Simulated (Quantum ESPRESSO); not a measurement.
**TmSb under changes of volume**

One of the cells (28.448 Å³/atom); the others are scaled copies at fixed shape and fractional positions:

```
CELL_PARAMETERS angstrom
0.00000 3.05270 3.05270
3.05270 0.00000 3.05270
3.05270 3.05270 0.00000
ATOMIC_POSITIONS crystal
Tm 0.50000 0.50000 0.50000
Sb 0.00000 0.00000 0.00000
```

```yaml
Program: Quantum ESPRESSO 7.5
Functional: LDA
Potentials_or_basis: SSSP 1.3 efficiency PBE
Cutoff: 748 eV
Density_cutoff: 5987 eV
k_mesh: 8 × 8 × 8
Occupations: fermi-dirac, width 0.05 eV
Spin: collinear spin, ferromagnetic start
Starting_moments: "[2.0, 0.0] μB"
```

```tsv
volume (Å³/atom)	energy over the lowest point (meV/atom)	pressure (GPa)
26.741	2.66	1.4
27.310	0.00	0.1
27.879	1.64	-1.0
28.448	7.16	-2.1
29.017	16.05	-3.1
29.586	?	?
30.155	42.86	-4.6
```

**Question.** What does the run at 29.586 Å³/atom give?

**Answer.** Energy over the lowest point 28.07 meV/atom; pressure -3.8 GPa.

Worked out: A Birch-Murnaghan fit of order 3 (a polynomial in V^(-2/3)) to the other rows has its minimum at 27.37 Å³/atom with B0 = V·E''(V) = 57 GPa and B' = 4.3. It gives 28.08 meV/atom at 29.586 Å³/atom, against the run's 28.07, and -dE/dV = -3.8 GPa, against -3.8.

Energies are extrapolated to zero smearing.

Caveats: the potentials were made for another functional, which shifts forces and pressure; the magnetic or orbital state may not be the lowest; without U or exact exchange the f levels are misplaced, which can close gaps and shift moments and volumes.

Time and hardware: 7 timed runs behind this (LDA single point; inputs of 2 atoms) took 5 to 5.8 min of wall time each (median 5.5 min), on one thread of Intel Xeon Platinum 8488C (Sapphire Rapids). Launch command: `OMP_NUM_THREADS=1 pw.x -in pw.in > pw.out`. The hosts were shared, so the times are rough.
